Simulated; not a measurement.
Input file:

```yaml
crystal:
  lattice:
    - [3.1589510516, 0.0, 0.0]
    - [-1.5794755258, 2.73573186, 0.0]
    - [0.0, 0.0, 10.4083375605]
  atoms:
    - { symbol: In, position: [0.0, 0.0, 0.9965076159] }
    - { symbol: Ga, position: [0.6666666667, 0.3333333333, 0.2599294707] }
    - { symbol: Ga, position: [0.6666666667, 0.3333333333, 0.7377902038] }
    - { symbol: Ga, position: [0.0, 0.0, 0.49866839] }
    - { symbol: "N", position: [0.6666666667, 0.3333333333, 0.0807322305] }
    - { symbol: "N", position: [0.6666666667, 0.3333333333, 0.5561236373] }
    - { symbol: "N", position: [0.0, 0.0, 0.3170692149] }
    - { symbol: "N", position: [0.0, 0.0, 0.794980237] }
basis:
  ecutwfc: 420
kpoints:
  mp_grid: { grid: [12, 12, 4] }
hamiltonian:
  xc: pbesol
scf:
  occupations: { method: gaussian, width: 0.02 }
output:
  forces: true
  stress: true
  eigenvalues: true
relax:
  adjacent_minimum: "off"
  f_tol: 0.01
  max_steps: 30
  cell: { stress_tol: 0.1, fix: [volume] }
```

Command:
```bash
dft run input.yaml --threads 2 --pin off --max-ram 5120MiB --backend cpu --events-out ev --progress --plain --runs-dir out
```

These are results of DFT PBEsol, scalar-relativistic, plane waves, PAW, not measurements.

Abridged output:

```
Pseudopotentials: kind: paw
Pseudopotential: In, paw, valence charge 13, recommended cutoff 420 eV (normal)
Pseudopotential: Ga, paw, valence charge 13, recommended cutoff 420 eV (normal)
Pseudopotential: N, paw, valence charge 5, recommended cutoff 420 eV (normal)
Functional definition: PBEsol
Crystal: 8 atoms, lattice volume = 89.949 Å³
Basis set: ecut = 420 eV, 1751 PW (Γ), exchange–correlation on 48×48×144 points (8 copies of the dense FFT grid, shifted against one another)
Bands: 44, of which v1, the nominal top of the filled ones, is band 36 counted from 1 (35 counted from 0)
Symmetry: 6 space group operations
Space group: P3m1 (ITA 156), of the structure as read, at distance tolerance 4.5e-5 Å
k-points: 69 of 576 (time reversal used)
Initial density: superposition of atomic densities (neutral atoms: chi_scale 0, normalization atom), corrected by the library's trained network
Initial wavefunctions: pseudopotential atomic-orbital guess
Functional: x = pbesol(κ = 0.804, μ = 0.12345679), c = pbesol(β = 0.046)
SCF iter   1: F=—  HF=-18271.499393 eV  |F-HF|=—  |Δ(HF+E_count)|=         —  Δρ=1.31e-2  dr2=1.53e-1  ethr=1.77e-3  ⟨swp⟩=6.6  Hψ=11856  notcnv=0  defer=2
SCF iter   2: F=—  HF=-18271.460943 eV  |F-HF|=—  |Δ(HF+E_count)|=   3.84e-2  Δρ=4.89e-3  dr2=2.54e-2  ethr=2.12e-4  ⟨swp⟩=2.6  Hψ=5441  notcnv=0  defer=244
SCF iter   3: F=—  HF=-18271.454394 eV  |F-HF|=—  |Δ(HF+E_count)|=   6.55e-3  Δρ=9.81e-4  dr2=7.76e-4  ethr=3.52e-5  ⟨swp⟩=2.0  Hψ=3931  notcnv=0  defer=244
SCF iter   4: F=—  HF=-18271.454199 eV  |F-HF|=—  |Δ(HF+E_count)|=   1.95e-4  Δρ=4.28e-4  dr2=2.25e-4  ethr=1.08e-6  ⟨swp⟩=2.0  Hψ=4966  notcnv=0  defer=244
SCF iter   5: F=—  HF=-18271.454145 eV  |F-HF|=—  |Δ(HF+E_count)|=   5.44e-5  Δρ=1.01e-4  dr2=1.99e-5  ethr=3.12e-7  ⟨swp⟩=2.1  Hψ=4801  notcnv=0  defer=244
SCF iter   6: F=—  HF=-18271.454177 eV  |F-HF|=—  |Δ(HF+E_count)|=   3.20e-5  Δρ=2.50e-5  dr2=7.15e-7  ethr=2.76e-8  ⟨swp⟩=2.0  Hψ=3613  notcnv=0  defer=244
SCF iter   7: F=-18271.454177 eV  HF=-18271.454177 eV  |F-HF|=4.46e-8  |Δ(HF+E_count)|=   8.06e-8  Δρ=6.90e-6  dr2=3.79e-8  ethr=1.39e-10  ⟨swp⟩=10.3  Hψ=13693  notcnv=0
SCF 1 converged in 7 iterations: F = -18271.454177 eV  dr2 = 3.79e-8
relax step   1: F+E_penalty+E_count = -18271.45417657 eV  Δ(F+E_penalty+E_count) = +0.000e0 eV  max|allowed force component| = 1.900e-1 eV/Å  Δτ_max = 0.0000 Å  P = +19.757 GPa  Ω = 89.949 Å³  fix = [volume]  reactions: volume +19.757 GPa (7 SCF iters, dr2 threshold 1.00e-7 eV, accepted)
Initial density: handed on by an earlier stage of this run
Initial wavefunctions: those handed on with the density
SCF iter   1: F=—  HF=-18271.455408 eV  |F-HF|=—  |Δ(HF+E_count)|=         —  Δρ=8.20e-4  dr2=4.13e-4  ethr=5.53e-7  ⟨swp⟩=2.8  Hψ=13317  notcnv=0
SCF iter   2: F=—  HF=-18271.455342 eV  |F-HF|=—  |Δ(HF+E_count)|=   6.56e-5  Δρ=3.53e-4  dr2=7.15e-5  ethr=5.53e-7  ⟨swp⟩=2.0  Hψ=4317  notcnv=0
SCF iter   3: F=—  HF=-18271.455321 eV  |F-HF|=—  |Δ(HF+E_count)|=   2.08e-5  Δρ=6.01e-5  dr2=4.32e-6  ethr=9.93e-8  ⟨swp⟩=2.0  Hψ=4630  notcnv=0
SCF iter   4: F=-18271.455320 eV  HF=-18271.455321 eV  |F-HF|=1.12e-6  |Δ(HF+E_count)|=   4.39e-7  Δρ=2.38e-5  dr2=6.63e-7  ethr=6.00e-9  ⟨swp⟩=2.0  Hψ=5237  notcnv=0
SCF iter   5: F=-18271.455320 eV  HF=-18271.455320 eV  |F-HF|=1.70e-7  |Δ(HF+E_count)|=   3.57e-7  Δρ=8.95e-6  dr2=1.49e-7  ethr=9.21e-10  ⟨swp⟩=2.0  Hψ=5445  notcnv=0
SCF iter   6: F=-18271.455320 eV  HF=-18271.455320 eV  |F-HF|=7.83e-9  |Δ(HF+E_count)|=   4.94e-8  Δρ=2.66e-6  dr2=1.37e-8  ethr=2.07e-10  ⟨swp⟩=2.1  Hψ=9984  notcnv=0
SCF 2 converged in 6 iterations: F = -18271.455320 eV  dr2 = 1.37e-8
relax step   2: F+E_penalty+E_count = -18271.45532041 eV  Δ(F+E_penalty+E_count) = -1.144e-3 eV  max|allowed force component| = 3.263e-2 eV/Å  Δτ_max = 0.0065 Å  P = +19.648 GPa  Ω = 89.949 Å³  energy of the carried Pulay correction = +2.104e-14 eV  fix = [volume]  reactions: volume +19.648 GPa (6 SCF iters, dr2 threshold 8.00e-7 eV, accepted)
SCF iter   1: F=—  HF=-18271.455350 eV  |F-HF|=—  |Δ(HF+E_count)|=         —  Δρ=1.94e-4  dr2=1.99e-5  ethr=2.68e-8  ⟨swp⟩=2.3  Hψ=13296  notcnv=0
SCF iter   2: F=—  HF=-18271.455385 eV  |F-HF|=—  |Δ(HF+E_count)|=   3.57e-5  Δρ=8.93e-5  dr2=4.10e-6  ethr=2.68e-8  ⟨swp⟩=2.1  Hψ=3884  notcnv=0
SCF iter   3: F=—  HF=-18271.455384 eV  |F-HF|=—  |Δ(HF+E_count)|=   1.25e-6  Δρ=1.44e-5  dr2=1.77e-7  ethr=5.70e-9  ⟨swp⟩=2.2  Hψ=4253  notcnv=0
SCF iter   4: F=-18271.455384 eV  HF=-18271.455384 eV  |F-HF|=1.30e-8  |Δ(HF+E_count)|=   2.82e-8  Δρ=3.58e-6  dr2=1.28e-8  ethr=2.46e-10  ⟨swp⟩=2.6  Hψ=5305  notcnv=0
SCF iter   5: F=-18271.455384 eV  HF=-18271.455384 eV  |F-HF|=6.66e-9  |Δ(HF+E_count)|=   1.77e-9  Δρ=2.09e-6  dr2=2.97e-9  ethr=1.78e-11  ⟨swp⟩=2.0  Hψ=5504  notcnv=0
SCF iter   6: F=-18271.455384 eV  HF=-18271.455384 eV  |F-HF|=1.09e-10  |Δ(HF+E_count)|=   2.32e-9  Δρ=5.19e-7  dr2=3.97e-10  ethr=4.12e-12  ⟨swp⟩=1.7  Hψ=9834  notcnv=0
SCF 3 converged in 6 iterations: F = -18271.455384 eV  dr2 = 3.97e-10
relax step   3: F+E_penalty+E_count = -18271.45538388 eV  Δ(F+E_penalty+E_count) = -6.347e-5 eV  max|allowed force component| = 5.722e-3 eV/Å  Δτ_max = 0.0016 Å  P = +19.620 GPa  Ω = 89.949 Å³  energy of the carried Pulay correction = +9.924e-17 eV  fix = [volume]  reactions: volume +19.620 GPa (6 SCF iters, dr2 threshold 6.65e-8 eV, accepted)
Initial wavefunctions: pseudopotential atomic-orbital guess (no wavefunctions were taken with the density)
SCF iter   1: F=—  HF=-18271.455298 eV  |F-HF|=—  |Δ(HF+E_count)|=         —  Δρ=1.31e-4  dr2=3.26e-7  ethr=3.12e-8  ⟨swp⟩=3.1  Hψ=20718  notcnv=0
SCF iter   2: F=—  HF=-18271.455380 eV  |F-HF|=—  |Δ(HF+E_count)|=   8.27e-5  Δρ=6.64e-5  dr2=8.35e-8  ethr=4.53e-10  ⟨swp⟩=2.0  Hψ=5376  notcnv=0
SCF iter   3: F=—  HF=-18271.455393 eV  |F-HF|=—  |Δ(HF+E_count)|=   1.30e-5  Δρ=9.63e-7  dr2=3.15e-10  ethr=1.16e-10  ⟨swp⟩=1.1  Hψ=3040  notcnv=0
SCF iter   4: F=-18271.455393 eV  HF=-18271.455393 eV  |F-HF|=4.00e-11  |Δ(HF+E_count)|=  4.77e-10  Δρ=3.33e-7  dr2=4.56e-11  ethr=1.00e-12  ⟨swp⟩=2.0  Hψ=5284  notcnv=0
SCF iter   5: F=-18271.455393 eV  HF=-18271.455393 eV  |F-HF|=0.00e0  |Δ(HF+E_count)|=  1.09e-11  Δρ=1.98e-7  dr2=1.91e-11  ethr=1.00e-12  ⟨swp⟩=1.0  Hψ=3036  notcnv=0
SCF iter   6: F=-18271.455393 eV  HF=-18271.455393 eV  |F-HF|=0.00e0  |Δ(HF+E_count)|=  7.28e-12  Δρ=3.15e-8  dr2=1.01e-12  ethr=1.00e-12  ⟨swp⟩=1.0  Hψ=3036  notcnv=0
SCF iter   7: F=-18271.455393 eV  HF=-18271.455393 eV  |F-HF|=0.00e0  |Δ(HF+E_count)|=    0.00e0  Δρ=2.52e-8  dr2=2.64e-13  ethr=1.00e-12  ⟨swp⟩=1.0  Hψ=3036  notcnv=0
SCF iter   8: F=-18271.455393 eV  HF=-18271.455393 eV  |F-HF|=7.28e-12  |Δ(HF+E_count)|=    0.00e0  Δρ=9.73e-9  dr2=4.64e-14  ethr=1.00e-12  ⟨swp⟩=1.1  Hψ=6353  notcnv=0
SCF 4 converged in 8 iterations: F = -18271.455393 eV  dr2 = 4.64e-14
SCF converged after 8 iterations
Free energy (F): -18271.455393 eV
Harris-Foulkes:  -18271.455393 eV  (|F-HF|=7.28e-12)
Internal energy: -18271.455393 eV  (E = F + TS)
E sigma→0 (E₀):  -18271.455393 eV
Fermi energy:    12.024550 eV
--- Per-component energies (eV) ---
  E_band       = 73.104239
  E_kinetic    = 1129.964585
  E_local      = -6943.035484  (includes V_loc(G=0)·N_el)
  E_nonlocal   = 1844.907045
  E_hartree    = 3131.205389
  E_xc         = -660.771607
  E_vxc        = -583.808364  (∫ρ·V_xc dr)
  E_paw        = -10437.771462  (= ΣΔE_a)
  E_vpaw       = -1637.334392  (= ΣTr[D̂ρ^β])
  E_aug_tail   = 0.000076  (compensation charges beyond the density's cutoff)
  E_ewald      = -6338.891167
  E_core_change = 2.937231  (= ΣΔE_core)
  E_smearing   =  0.000000  (= −TS)
--- Forces (eV/Å), atoms counted from 1 ---
  atom   1  In     0.00000000     0.00000000    -0.00374179
  atom   2  Ga     0.00000000     0.00000000    -0.00565571
  atom   3  Ga     0.00000000     0.00000000     0.00210890
  atom   4  Ga     0.00000000     0.00000000     0.00071764
  atom   5  N      0.00000000     0.00000000     0.00358577
  atom   6  N      0.00000000     0.00000000    -0.00010081
  atom   7  N      0.00000000     0.00000000     0.00003003
  atom   8  N      0.00000000     0.00000000     0.00305609
--- Stress (GPa, compression-positive) ---
       19.634385       0.000000       0.000000
        0.000000      19.634385       0.000000
        0.000000       0.000000      19.592242
  P = ⅓ Tr σ = 19.6203 GPa (196.203 kbar)
--- Band table (eV; the first three rows and the last of 69) ---
  k-point 0: bands = ["-5.4294", "-4.8629", "-4.6324", "-4.2785", "-2.7297", "-2.7297", "-2.5929", "-2.5478", "-2.5478", "-2.3807", "-2.3807", "-2.3418", "-2.3418", "-2.2897", "-2.2897", "-2.1788", "-2.1431", "-2.1431", "-2.1140", "-1.9408", "-1.9408", "-1.7315", "-1.7315", "-0.6418", "3.5694", "6.9609", "7.1396", "9.7717", "9.7717", "10.2957", "10.2957", "10.6588", "10.6588", "10.9573", "11.5357", "11.5357", "12.5132", "15.0437", "15.3513", "15.4923", "18.5591", "20.0559", "20.5345", "20.8917"]
  k-point 1: bands = ["-5.4048", "-4.9373", "-4.5891", "-4.2764", "-2.7297", "-2.7297", "-2.5926", "-2.5478", "-2.5478", "-2.3821", "-2.3821", "-2.3452", "-2.3381", "-2.3381", "-2.2919", "-2.2919", "-2.1432", "-2.1432", "-1.9407", "-1.9407", "-1.8042", "-1.7314", "-1.7314", "-0.8448", "3.9054", "5.8519", "8.2570", "9.7870", "9.7870", "10.2452", "10.2452", "10.4212", "10.7035", "10.7035", "11.5274", "11.5274", "12.9388", "14.7212", "15.3218", "15.6443", "18.6258", "20.2230", "20.5413", "20.8860"]
  k-point 2: bands = ["-5.3749", "-5.0038", "-4.5593", "-4.2742", "-2.7298", "-2.7298", "-2.5923", "-2.5478", "-2.5478", "-2.4069", "-2.3834", "-2.3834", "-2.3344", "-2.3344", "-2.2944", "-2.2944", "-2.1432", "-2.1432", "-1.9407", "-1.9407", "-1.7314", "-1.7314", "-1.4542", "-1.1885", "4.6589", "4.8455", "9.3056", "9.5098", "9.8045", "9.8045", "10.1990", "10.1990", "10.7411", "10.7411", "11.5186", "11.5186", "13.3820", "14.3529", "15.3138", "15.7222", "18.6917", "20.3696", "20.7822", "20.8802"]
  k-point 68: bands = ["-4.4031", "-4.3806", "-4.2909", "-4.0470", "-2.6492", "-2.5246", "-2.5061", "-2.4561", "-2.3973", "-2.2867", "-2.2655", "-2.2424", "-2.1815", "-2.1346", "-2.0660", "-2.0356", "-1.9607", "-1.9539", "-1.9061", "-1.8462", "-0.4886", "-0.3630", "-0.2216", "0.7609", "4.6759", "4.8487", "5.1086", "5.4480", "5.9505", "5.9804", "7.5216", "8.1206", "8.4644", "8.6942", "8.8351", "8.8994", "16.1353", "16.9853", "17.4846", "17.7392", "18.6337", "18.9248", "18.9645", "19.5138"]
--- Relaxed structure (3 steps of the walk, 3 accepted, 1 SCFs on fresh bases) ---
  F+E_penalty+E_count = -18271.45539340 eV   max|allowed force component| = 5.656e-3 eV/Å   (the final SCF, on the basis selected at the relaxed cell)
  cell:  # Å, volume = 89.9493 Å³
    - [3.15650259, 0.0, 0.0]
    - [-1.57825129, 2.73361143, 0.0]
    - [0.0, 0.0, 10.42449105]
  atoms:
    - { symbol: In, position: [0.0, 0.0, 0.99578821] }
    - { symbol: Ga, position: [0.66666666, 0.33333333, 0.26021181] }
    - { symbol: Ga, position: [0.66666666, 0.33333333, 0.73764281] }
    - { symbol: Ga, position: [0.0, 0.0, 0.49870991] }
    - { symbol: N, position: [0.66666666, 0.33333333, 0.08124182] }
    - { symbol: N, position: [0.66666666, 0.33333333, 0.55614904] }
    - { symbol: N, position: [0.0, 0.0, 0.31727676] }
    - { symbol: N, position: [0.0, 0.0, 0.79478059] }
```

The relaxation met its thresholds.

Time: 67 s on 2 threads of Arm Neoverse V1 (shared host), peak memory 0.51 GiB.